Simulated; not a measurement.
# Ga2O3: the effect of functional

Crystal: Ga2O3.

```
Ga O
1.0
     2.31792    1.25813    4.47427
    -2.55099    1.42870    4.54915
     0.03118   -3.00436    4.61371
Ga O
4 6
Cartesian
  -0.0777 -0.1081 4.8541
  -0.0329 -0.0594 1.9775
  -0.1181 -0.2075 8.7913
  -0.1558 -0.2684 11.6644
  -1.1324 1.2958 7.9375
  -0.8006 -1.7461 8.0079
  1.5577 -0.0994 7.9207
  0.9209 -1.6026 5.6984
  0.6070 1.4082 5.6278
  -1.7774 -0.2001 5.7061
```

The cell isn't the ideal one: cell sheared at random, sigma 0.03, atoms nudged by 0.01 Å.

Alike in all runs:

| Quantity | Value |
| --- | --- |
| Program | unnamed code |
| Task | projected density of states |
| Potentials or basis | built-in PAW |
| k mesh | 7 × 7 × 6 |
| Occupations | fermi-dirac, width 0.05 eV |
| Spin | no spin polarisation |

Problem. One run gave: gap on the mesh 2.59 eV; pressure 4.3 GPa; largest force 0.95 eV/Å. Which functional did it use?
A. LDA
B. PBEsol
C. r2SCAN

Solution. B.

```tsv
functional	cutoff	gap on the mesh (eV)	pressure (GPa)	largest force (eV/Å)
LDA	420 eV (not typed: the program's choice for these potentials)	2.60	-2.8	0.90
PBEsol	420 eV (not typed: the program's choice for these potentials)	2.59	4.3	0.95
r2SCAN	500 eV (not typed: the program's choice for these potentials)	3.35	2.8	0.98
```

Caveats: odd divisions of the mesh miss points on the zone boundary, where band edges often lie, so the gap on the mesh can be too wide; the PAW data sets come from PBE, with cores solved anew for the run's functional, which leaves a small shift of forces and pressure.

A k mesh can miss the band edges.

Timing: 3 timed runs behind this (inputs of 10 atoms) took 2 to 3 min of wall time each, on 4 threads of Arm Neoverse V2. Launch command: `dft run input.yaml --threads 4 --pin off --max-ram 11264MiB --backend cpu --events-out ev --progress --plain --runs-dir out`. The hosts were shared, and the program was a development build.
